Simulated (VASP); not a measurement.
# Sr3SnO (Pm-3m) in VASP: notebook, part 2 of 2

VASP 6.6.1.

### 3 Relaxation of cell and atoms, PBE+D3

Input file INCAR:

```
SYSTEM = Sr3SnO
ALGO = Normal
EDIFF = 1E-6
EDIFFG = -0.02
ENCUT = 600
GGA = PE
IBRION = 2
ISIF = 3
ISMEAR = -1
IVDW = 11
LASPH = .TRUE.
LCHARG = .FALSE.
LREAL = .FALSE.
LWAVE = .FALSE.
NELM = 80
NSW = 60
PREC = Accurate
SIGMA = 0.05
```

Input file KPOINTS:

```
k-points
0
G
  5 5 5
  0 0 0
```

Input file POSCAR:

```
Sr3SnO
1.0
    5.1200000000      0.0000000000      0.0000000000
    0.0000000000      5.1200000000      0.0000000000
    0.0000000000      0.0000000000      5.1200000000
Sn Sr O
1 3 1
Direct
    0.0000000000      0.0000000000      0.0000000000
    0.5000000000      0.5000000000      0.0000000000
    0.5000000000      0.0000000000      0.5000000000
    0.0000000000      0.5000000000      0.5000000000
    0.5000000000      0.5000000000      0.5000000000
```

Potentials or basis: VASP PAW PBE potentials, release 64 (Sn_d, Sr_sv, O).

The run is started by

```bash
$ cat potpaw_PBE.64/Sn_d/POTCAR potpaw_PBE.64/Sr_sv/POTCAR potpaw_PBE.64/O/POTCAR > POTCAR
$ mpirun -np 1 vasp_std > vasp.out
```

OUTCAR:

```text
SYSTEM = Sr3SnO
   EDIFF = 1E-6
   EDIFFG = -0.02
   ENCUT = 600
   GGA = PE
   IBRION = 2
   ISIF = 3
   ISMEAR = -1
   IVDW = 11
   LASPH = .TRUE.
   LREAL = .FALSE.
   NELM = 80
   NSW = 60
   PREC = Accurate
 IVDW          = 11

 ion  position               nearest neighbor table
   1  0.000  0.000  0.000-   2 3.62   3 3.62   4 3.62   3 3.62   4 3.62   2 3.62   4 3.62   4 3.62
                             2 3.62   3 3.62   3 3.62   2 3.62
   2  0.500  0.500  0.000-   5 2.56   5 2.56   4 3.62   1 3.62   3 3.62   4 3.62   3 3.62   1 3.62
                             3 3.62   3 3.62   1 3.62   4 3.62   4 3.62   1 3.62
   3  0.500  0.000  0.500-   5 2.56   5 2.56   4 3.62   1 3.62   1 3.62   2 3.62   2 3.62   4 3.62
                             2 3.62   2 3.62   1 3.62   4 3.62   1 3.62   4 3.62
   4  0.000  0.500  0.500-   5 2.56   5 2.56   3 3.62   1 3.62   1 3.62   2 3.62   1 3.62   3 3.62
                             1 3.62   2 3.62   3 3.62   2 3.62   2 3.62   3 3.62
   5  0.500  0.500  0.500-   2 2.56   3 2.56   4 2.56   2 2.56   3 2.56   4 2.56

  LATTYP: Found a simple cubic cell.
 ALAT       =     5.1200000000

  Lattice vectors:

 A1 = (   5.1200000000,   0.0000000000,   0.0000000000)
 A2 = (   0.0000000000,   5.1200000000,   0.0000000000)
 A3 = (   0.0000000000,   0.0000000000,   5.1200000000)

Analysis of symmetry for initial positions (statically):
=====================================================================
 Subroutine PRICEL returns:
 Original cell was already a primitive cell.

 Routine SETGRP: Setting up the symmetry group for a
 simple cubic supercell.

 Subroutine GETGRP returns: Found 48 space group operations
 (whereof 48 operations were pure point group operations)
 out of a pool of 48 trial point group operations.

The static configuration has the point symmetry O_h .

Analysis of symmetry for dynamics (positions and initial velocities):
[... 184 lines left out ...]
 -----------------------------------------------------------------------------------
    total drift:                                0.000000     -0.000000     -0.000000

  FREE ENERGIE OF THE ION-ELECTRON SYSTEM (eV)
  ---------------------------------------------------
  free  energy   TOTEN  =       -22.2238768377 eV

  energy  without entropy=      -22.2212761572  energy(sigma->0) =      -22.22257650

--------------------------------------- Ionic step        2  -------------------------------------------

 number of electron      49.9999986 magnetization

 Free energy of the ion-electron system (eV)
  ---------------------------------------------------
  ext. energy  EPLUGINS =         0.00000000
  ---------------------------------------------------
  free energy    TOTEN  =       -21.23279960 eV

  energy without entropy =      -21.23020961  energy(sigma->0) =      -21.23150460

 E-fermi :   4.4465     XC(G=0):  -9.3293

 val. band max:        4.2516466158   @ k =   0.0000   0.0000   0.0000
 cond. band min:       4.5110581851   @ k =   0.0000   0.0000   0.0000
 fundamental gap:      0.2594115694
 Fermi energy:         4.4464872224

 k-point     1 :       0.0000    0.0000    0.0000
  band No.  band energies     occupation
      1     -31.5276      2.00000
      2     -31.4029      2.00000
      3     -31.4029      2.00000
      4     -16.0508      2.00000
      5     -16.0508      2.00000
      6     -16.0508      2.00000
[... 319 lines left out ...]
     29       7.0725      0.00000
     30       7.0725      0.00000

------------------------ aborting loop because EDIFF is reached ----------------------------------------

 Edisp (eV)   -0.99133

 E8    (eV) :    -0.5941

  FORCE on cell =-STRESS in cart. coord.  units (eV):
  Direction    XX          YY          ZZ          XY          YZ          ZX
  --------------------------------------------------------------------------------------
  -------------------------------------------------------------------------------------
  Total      -0.02506    -0.02506    -0.02506     0.00000    -0.00000     0.00000
  in kB      -0.29794    -0.29794    -0.29794     0.00000    -0.00000     0.00000
  external pressure =       -0.30 kB  Pullay stress =        0.00 kB

 VOLUME and BASIS-vectors are now :
 -----------------------------------------------------------------------------
  energy-cutoff  :      600.00
  volume of cell :      134.79
      direct lattice vectors                 reciprocal lattice vectors
     5.127208399  0.000000000  0.000000000     0.195037908  0.000000000  0.000000000
     0.000000000  5.127208399  0.000000000    -0.000000000  0.195037908 -0.000000000
    -0.000000000  0.000000000  5.127208399    -0.000000000  0.000000000  0.195037908

 POSITION                                       TOTAL-FORCE (eV/Angst)
 -----------------------------------------------------------------------------------
      0.00000      0.00000      0.00000         0.000000      0.000000      0.000000
      2.56360      2.56360      0.00000         0.000000      0.000000      0.000000
      2.56360      0.00000      2.56360        -0.000000      0.000000      0.000000
     -0.00000      2.56360      2.56360        -0.000000      0.000000      0.000000
      2.56360      2.56360      2.56360        -0.000000      0.000000      0.000000
 -----------------------------------------------------------------------------------
    total drift:                                0.000000     -0.000000     -0.000000

  FREE ENERGIE OF THE ION-ELECTRON SYSTEM (eV)
  ---------------------------------------------------
  free  energy   TOTEN  =       -22.2241332541 eV

  energy  without entropy=      -22.2215432709  energy(sigma->0) =      -22.22283826

 reached required accuracy - stopping structural energy minimisation
```

CONTCAR:

```text
Sr3SnO
   1.00000000000000
     5.1272083987682420    0.0000000000000000    0.0000000000000000
     0.0000000000000000    5.1272083987682420    0.0000000000000000
    -0.0000000000000000    0.0000000000000000    5.1272083987682420
  Sn              Sr              O
     1     3     1
Direct
     0.0000000000000000    0.0000000000000000    0.0000000000000000
     0.5000000000000000    0.5000000000000000    0.0000000000000000
     0.5000000000000000    0.0000000000000000    0.5000000000000000
     0.0000000000000000    0.5000000000000000    0.5000000000000000
     0.5000000000000000    0.5000000000000000    0.5000000000000000

  0.00000000E+00  0.00000000E+00  0.00000000E+00
  0.00000000E+00  0.00000000E+00  0.00000000E+00
  0.00000000E+00  0.00000000E+00  0.00000000E+00
  0.00000000E+00  0.00000000E+00  0.00000000E+00
  0.00000000E+00  0.00000000E+00  0.00000000E+00
```

It took 36 s on 1 thread of Intel Xeon 6975P-C (Granite Rapids), shared host; peak memory 0.3 GiB.

What came out:

* Free energy: -22.2241 eV
* Relaxed volume: 26.96 Å³/atom
* Relaxed cell: a = 5.127 Å, b = 5.127 Å, c = 5.127 Å, α = 90.00°, β = 90.00°, γ = 90.00°
* Space group after relaxing (to 0.05 Å): Pm-3m (No. 221)
* Energy gained by relaxing: 0.1 meV/atom
* Ionic steps: 2
* Pressure after relaxing: 0.0 GPa
* Band gap on the k mesh: none (metal or under the smearing width)
* Dispersion energy per atom: -0.198 eV

The path:
```csv
step,energy change (eV),largest force (eV/Å),pressure (GPa),volume (Å³)
1,0.0000,0.0000,0.17,134.22
2,-0.0003,0.0000,-0.03,134.79
```

Final structure:
```
CELL_PARAMETERS angstrom
5.12721 0.00000 0.00000
0.00000 5.12721 0.00000
0.00000 0.00000 5.12721
ATOMIC_POSITIONS crystal
Sn 0.00000 0.00000 0.00000
Sr 0.50000 0.50000 0.00000
Sr 0.50000 0.00000 0.50000
Sr 0.00000 0.50000 0.50000
O 0.50000 0.50000 0.50000
```

Caveat: pairwise dispersion overbinds metals, which lowers pressure and volume.

### 4 Relaxation of cell and atoms, PBE+D3(BJ)

Input file INCAR:

```
PREC = Accurate
ENCUT = 600
EDIFF = 1E-6
ISMEAR = -1
SIGMA = 0.05
LREAL = False
LASPH = True
NELM = 80
ALGO = Normal
ISIF = 3
LWAVE = False
LCHARG = False
GGA = PE
IVDW = 12
IBRION = 2
NSW = 60
EDIFFG = -0.01
```

Input file KPOINTS:

```
regular mesh
0
Gamma
  5 5 5
```

POSCAR is that of step 3.

The run is started by

```bash
$ cat potpaw_PBE.64/Sn_d/POTCAR potpaw_PBE.64/Sr_sv/POTCAR potpaw_PBE.64/O/POTCAR > POTCAR
$ mpirun -np 1 vasp_std > vasp.out
```

Wall time 36 s (1 thread of Intel Xeon 6975P-C (Granite Rapids), shared host); peak memory 0.3 GiB.

It converged, with:

| Item | Value |
| --- | --- |
| Free energy | -22.6540 eV |
| Relaxed volume | 26.77 Å³/atom |
| Relaxed cell | a = 5.115 Å, b = 5.115 Å, c = 5.115 Å, α = 90.00°, β = 90.00°, γ = 90.00° |
| Space group after relaxing (to 0.05 Å) | Pm-3m (No. 221) |
| Energy gained by relaxing | 0.0 meV/atom |
| Ionic steps | 2 |
| Pressure after relaxing | 0.0 GPa |
| Band gap on the k mesh | none (metal or under the smearing width) |
| Dispersion energy per atom | -0.286 eV |

The path:
| step | energy change (eV) | largest force (eV/Å) | pressure (GPa) | volume (Å³) |
| --- | --- | --- | --- | --- |
| 1 | 0.0000 | 0.0000 | -0.11 | 134.22 |
| 2 | -0.0001 | 0.0000 | 0.02 | 133.85 |

Final structure:
```
CELL_PARAMETERS angstrom
5.11530 0.00000 0.00000
0.00000 5.11530 0.00000
0.00000 0.00000 5.11530
ATOMIC_POSITIONS crystal
Sn 0.00000 0.00000 0.00000
Sr 0.50000 0.50000 0.00000
Sr 0.50000 0.00000 0.50000
Sr 0.00000 0.50000 0.50000
O 0.50000 0.50000 0.50000
```

Levels at points of the mesh, in eV from the Fermi level:
| k point | band 23 | band 24 | band 25 | band 26 | band 27 | band 28 |
| --- | --- | --- | --- | --- | --- | --- |
| (0.00, 0.00, 0.00) | -0.20 | -0.20 | 0.07 | 0.07 | 0.07 | 0.56 |

Caveat: pairwise dispersion overbinds metals, which lowers pressure and volume.

### 5 Relaxation of cell and atoms, PBE+D4

Input file INCAR:

```
SYSTEM = Sr3SnO
  ALGO = Normal
  EDIFF = 1E-7
  EDIFFG = -0.01
  ENCUT = 600
  GGA = PE
  IBRION = 2
  ISIF = 3
  ISMEAR = -1
  IVDW = 13
  LASPH = .TRUE.
  LCHARG = .FALSE.
  LREAL = .FALSE.
  LWAVE = .FALSE.
  NELM = 100
  NSW = 60
  PREC = Accurate
  SIGMA = 0.05
```

Input file KPOINTS:

```
k-points
0
G
  5 5 5
  0 0 0
```

POSCAR is that of step 4.

Potentials or basis: VASP PAW PBE potentials, release 64 (Sn_d, Sr_sv, O).

The run is started by

```bash
$ cat potpaw_PBE.64/Sn_d/POTCAR potpaw_PBE.64/Sr_sv/POTCAR potpaw_PBE.64/O/POTCAR > POTCAR
$ mpirun -np 1 vasp_std > vasp.out
```

OUTCAR:

```text
SYSTEM = Sr3SnO
   EDIFF = 1E-7
   EDIFFG = -0.01
   ENCUT = 600
   GGA = PE
   IBRION = 2
   ISIF = 3
   ISMEAR = -1
   IVDW = 13
   LASPH = .TRUE.
   LREAL = .FALSE.
   NELM = 100
   NSW = 60
   PREC = Accurate

 ion  position               nearest neighbor table
   1  0.000  0.000  0.000-   2 3.62   3 3.62   4 3.62   3 3.62   4 3.62   2 3.62   4 3.62   4 3.62
                             2 3.62   3 3.62   3 3.62   2 3.62
   2  0.500  0.500  0.000-   5 2.56   5 2.56   4 3.62   1 3.62   3 3.62   4 3.62   3 3.62   1 3.62
                             3 3.62   3 3.62   1 3.62   4 3.62   4 3.62   1 3.62
   3  0.500  0.000  0.500-   5 2.56   5 2.56   4 3.62   1 3.62   1 3.62   2 3.62   2 3.62   4 3.62
                             2 3.62   2 3.62   1 3.62   4 3.62   1 3.62   4 3.62
   4  0.000  0.500  0.500-   5 2.56   5 2.56   3 3.62   1 3.62   1 3.62   2 3.62   1 3.62   3 3.62
                             1 3.62   2 3.62   3 3.62   2 3.62   2 3.62   3 3.62
   5  0.500  0.500  0.500-   2 2.56   3 2.56   4 2.56   2 2.56   3 2.56   4 2.56
[... 176 lines left out ...]

  energy without entropy =      -21.22479986  energy(sigma->0) =      -21.22610022

------------------------ aborting loop because EDIFF is reached ----------------------------------------

  DFT-D4 for vdW energy calculation

  Edisp (eV):   -0.93887
[... 77 lines left out ...]
--------------------------------------- Ionic step        3  -------------------------------------------

 number of electron      49.9999985 magnetization

 Free energy of the ion-electron system (eV)
  ---------------------------------------------------
  ext. energy  EPLUGINS =         0.00000000
  ---------------------------------------------------
  free energy    TOTEN  =       -21.23868879 eV

  energy without entropy =      -21.23611322  energy(sigma->0) =      -21.23740101

 E-fermi :   4.4120     XC(G=0):  -9.3066

 val. band max:        4.2234137909   @ k =   0.0000   0.0000   0.0000
 cond. band min:       4.4731173602   @ k =   0.0000   0.0000   0.0000
 fundamental gap:      0.2497035693
 Fermi energy:         4.4120410883

 k-point     1 :       0.0000    0.0000    0.0000
  band No.  band energies     occupation
      1     -31.5717      2.00000
      2     -31.4498      2.00000
      3     -31.4498      2.00000
      4     -16.0851      2.00000
      5     -16.0851      2.00000
      6     -16.0851      2.00000
[... 355 lines left out ...]
  FREE ENERGIE OF THE ION-ELECTRON SYSTEM (eV)
  ---------------------------------------------------
  free  energy   TOTEN  =       -22.1681245241 eV

  energy  without entropy=      -22.1655489611  energy(sigma->0) =      -22.16683674

 reached required accuracy - stopping structural energy minimisation
```

CONTCAR:

```text
Sr3SnO
   1.00000000000000
     5.1365299396136654    0.0000000000000000   -0.0000000000000000
     0.0000000000000000    5.1365299396136654    0.0000000000000000
     0.0000000000000000    0.0000000000000000    5.1365299396136654
  Sn              Sr              O
     1     3     1
Direct
     0.0000000000000000    0.0000000000000000    0.0000000000000000
     0.5000000000000000    0.5000000000000000    0.0000000000000000
     0.5000000000000000    0.0000000000000000    0.5000000000000000
     0.0000000000000000    0.5000000000000000    0.5000000000000000
     0.5000000000000000    0.5000000000000000    0.5000000000000000

  0.00000000E+00  0.00000000E+00  0.00000000E+00
  0.00000000E+00  0.00000000E+00  0.00000000E+00
  0.00000000E+00  0.00000000E+00  0.00000000E+00
  0.00000000E+00  0.00000000E+00  0.00000000E+00
  0.00000000E+00  0.00000000E+00  0.00000000E+00
```

Run time: 63 s. Hardware: 1 thread of Intel Xeon 6975P-C (Granite Rapids), shared host; peak memory 0.29 GiB.

What came out:

```
Free energy                            : -22.1681 eV
Relaxed volume                         : 27.10 Å³/atom
Relaxed cell                           : a = 5.137 Å, b = 5.137 Å, c = 5.137 Å, α = 90.00°, β = 90.00°, γ = 90.00°
Space group after relaxing (to 0.05 Å) : Pm-3m (No. 221)
Energy gained by relaxing              : 0.4 meV/atom
Ionic steps                            : 3
Pressure after relaxing                : 0.0 GPa
Band gap on the k mesh                 : none (metal or under the smearing width)
Dispersion energy per atom             : -0.186 eV
```

Step by step:
| step | energy change (eV) | largest force (eV/Å) | pressure (GPa) | volume (Å³) |
| --- | --- | --- | --- | --- |
| 1 | 0.0000 | 0.0000 | 0.46 | 134.22 |
| 2 | -0.0018 | 0.0000 | -0.06 | 135.71 |
| 3 | -0.0018 | 0.0000 | 0.00 | 135.52 |

Final structure:
```
Sn Sr O
1.0
     5.13653    0.00000    0.00000
     0.00000    5.13653    0.00000
     0.00000    0.00000    5.13653
Sn Sr O
1 3 1
Direct
  0.00000 0.00000 0.00000
  0.50000 0.50000 0.00000
  0.50000 0.00000 0.50000
  0.00000 0.50000 0.50000
  0.50000 0.50000 0.50000
```

Caveat: pairwise dispersion overbinds metals, which lowers pressure and volume.

### 6 Summary

| task | level | cell | cutoff (eV) | smearing | gap on the mesh (eV) | pressure (GPa) | relaxed volume (Å³/atom) |
| --- | --- | --- | --- | --- | --- | --- | --- |
| single point | PBE | as given | 520 | gaussian 0.014 eV | none | 1.6 | - |
| relaxation of cell and atoms | PBE+D3 | relaxed | 600 | fermi-dirac 0.05 eV | none | 0.0 | 26.96 |
| relaxation of cell and atoms | PBE+D3(BJ) | relaxed | 600 | fermi-dirac 0.05 eV | none | 0.0 | 26.77 |
| relaxation of cell and atoms | PBE+D4 | relaxed | 600 | fermi-dirac 0.05 eV | none | 0.0 | 27.10 |

Alike in all rows: potentials or basis VASP PAW PBE potentials, release 64 (Sn_d, Sr_sv, O); no spin polarisation; k mesh 5 × 5 × 5.

Caveats: pairwise dispersion overbinds metals, which lowers pressure and volume (some runs).

Total energies depend on the potentials used, so only differences within one code and one set of settings carry meaning.
